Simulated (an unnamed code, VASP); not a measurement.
## One calculation of HfS2, two programs

```
CELL_PARAMETERS angstrom
3.63966 0.00000 0.00000
-1.81983 3.15204 0.00000
0.00000 0.00000 6.05556
ATOMIC_POSITIONS crystal
Hf 0.00000 0.00000 0.00000
S 0.33333 0.66667 0.23605
S 0.66667 0.33333 0.76395
```

The cell is a database's computed one.

Alike in both runs: task Born charges and dielectric tensor; functional LDA; k mesh 8 × 8 × 5; no spin polarisation.

```csv
,VASP,unnamed code
version,VASP 6.6.1,unnamed code
potentials or method,"VASP PAW LDA potentials, release 64 (Hf_pv, S)",unnamed-code PAW
plane-wave cutoff (eV),520,420
occupations,"fermi-dirac, width 0.05 eV",fixed
valence electrons in the cell,22,38
```

The unnamed code gave:

| Quantity | Value |
| --- | --- |
| gap on the k mesh at the Fermi level (eV) | 1.04 |
| least direct gap on the mesh (eV) | 1.76 |
| mean electronic dielectric constant | 8.66 |
| mean Born charge of the atom that differs most (e) | 5.18 |

Task: Estimate VASP's values.

Result: gap on the k mesh at the Fermi level (eV): 1.06; least direct gap on the mesh (eV): 1.77; mean electronic dielectric constant: 9.12; mean Born charge of the atom that differs most (e): 5.34.

The two sets of potentials don't hold the same shells in valence.

Caveats: spin-orbit coupling is left out, which moves the levels of the heavy elements; an odd mesh through Γ misses points on the zone boundary, where band edges often lie (VASP); odd divisions of the mesh miss points on the zone boundary, where band edges often lie, so the gap on the mesh can be too wide (unnamed code). Expect the measured gap to be larger: semilocal functionals such as LDA lack the derivative discontinuity.

Run times:

- unnamed code: 146 s of wall time on 2 threads of an Intel Xeon at 2.7 GHz, started by `dft run input.yaml --threads 2 --pin off --max-ram 5632MiB --backend cpu --events-out ev --progress --plain --runs-dir out`.

Each time is that of a single run on a shared host, so it is rough. A time includes anything else that the run computed. The unnamed code was a development build.
